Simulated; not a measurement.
A crystal relaxed with r2SCAN in a plane-wave code has space group I-42d (No. 122) and a = 5.864 Å, c = 11.769 Å.

| atom | site | x | y | z |
| --- | --- | --- | --- | --- |
| Zn | 4a | 0.0000 | 0.0000 | 0.0000 |
| Xx | 4b | 0.5000 | 0.5000 | 0.0000 |
| As | 8d | 0.2268 | 0.2500 | 0.1250 |

The r2SCAN gap is direct at Γ: 0.33 eV. With HSE06 the gap is 0.70 eV and direct, at Γ. Meshes: r2SCAN 6×6×6, HSE06 4×4×4.

Question: Which element is Xx?
A. Si
B. Sn
C. Hf
D. Ti

Answer: B. Xx is Sn: an 8-atom cell of ZnSnAs2 started from a crystallographic database. Around Zn lie 4 As at 2.47 Å; around Sn lie 4 As at 2.62 Å; around As lie 2 Zn at 2.47 Å and 2 Sn at 2.62 Å.

Spin-unpolarised throughout; all numbers are computed.

Spin-orbit coupling is left out, which matters wherever the heavy atoms make up the band edges.

Cost: 5 timed runs behind this (inputs of 8 atoms) took 34 s to 2.8 min of wall time each (median 70 s), on 2 threads of AMD EPYC 7R13 (Zen 3), plus one NVIDIA H100 GPU for one of the runs. The hosts were shared, so the times are rough. The program was a development build.
